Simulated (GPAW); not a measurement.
Crystal: HfS2.

```
Hf S
1.0
     3.63966    0.00000    0.00000
    -1.81983    3.15204    0.00000
     0.00000    0.00000    6.05556
Hf S
1 2
Direct
  0.00000 0.00000 0.00000
  0.33333 0.66667 0.23605
  0.66667 0.33333 0.76395
```

The cell is a database's computed one.

* Program: GPAW 26.7.0
* Task: relaxation of cell and atoms
* Functional: OLYP
* Dispersion: D3
* Potentials or basis: PAW data sets generated in the run's folder for this functional
* Cutoff: 600 eV
* Basis: pw
* k mesh: 6 × 6 × 3
* Occupations: fermi-dirac, width 0.05 eV
* Spin: no spin polarisation

At the start: pressure -1.3 GPa; volume 23.16 Å³/atom.

**Question.** Where does the relaxation end?

**Answer.** Over 23 steps the energy falls by 13.1 meV/atom and the volume is 21.26 Å³/atom (-8.2 %); space group P-3m1 (No. 164, to 0.05 Å).

Step by step:
| step | energy change (eV) | largest force (eV/Å) | pressure (GPa) | volume (Å³) |
| --- | --- | --- | --- | --- |
| 1 | 0.0000 | 0.1464 | -1.26 | 69.47 |
| 2 | -0.0013 | 0.1499 | -1.17 | 69.35 |
| 3 | -0.0038 | 0.1542 | -1.02 | 69.10 |
| 4 | -0.0071 | 0.1563 | -0.81 | 68.76 |
| 5 | -0.0108 | 0.1509 | -0.61 | 68.35 |
| 6 | -0.0145 | 0.1341 | -0.43 | 67.89 |
| 7 | -0.0182 | 0.1051 | -0.31 | 67.42 |
| 8 | -0.0216 | 0.0691 | -0.24 | 66.94 |
| 9 | -0.0251 | 0.0283 | -0.20 | 66.42 |
| 10 | -0.0289 | 0.0027 | -0.15 | 65.86 |
| 11 | -0.0329 | 0.0120 | -0.04 | 65.26 |
| 12 | -0.0368 | 0.0002 | 0.10 | 64.66 |
| 13 | -0.0391 | 0.0121 | 0.15 | 64.12 |
| 14 | -0.0385 | 0.0184 | -0.11 | 63.72 |
| 15 | -0.0385 | 0.0160 | -0.09 | 63.71 |
| 16 | -0.0386 | 0.0117 | -0.05 | 63.70 |
| 17 | -0.0387 | 0.0066 | 0.00 | 63.68 |
| 18 | -0.0388 | 0.0020 | 0.05 | 63.67 |
| 19 | -0.0389 | 0.0008 | 0.10 | 63.66 |
| 20 | -0.0390 | 0.0001 | 0.12 | 63.67 |
| 21 | -0.0391 | 0.0040 | 0.11 | 63.68 |
| 22 | -0.0392 | 0.0114 | 0.09 | 63.72 |
| 23 | -0.0392 | 0.0193 | 0.05 | 63.77 |

Final structure:
```yaml
crystal:
  lattice:
    - [3.60741, 0.00000, 0.00000]
    - [-1.80371, 3.12411, 0.00000]
    - [0.00000, 0.00000, 5.65867]
  atoms:
    - { symbol: Hf, position: [0.00000, 0.00000, 0.00000] }
    - { symbol: S, position: [0.33333, 0.66667, 0.25449] }
    - { symbol: S, position: [0.66667, 0.33333, 0.74551] }
```

Caveat: the real-space grid changes only in steps as the cell moves.

The OLYP+D3 cell relaxation behind this (3 atoms in its input) needed 5 min on one thread of Arm Neoverse V1. The host was shared, so the time is rough.
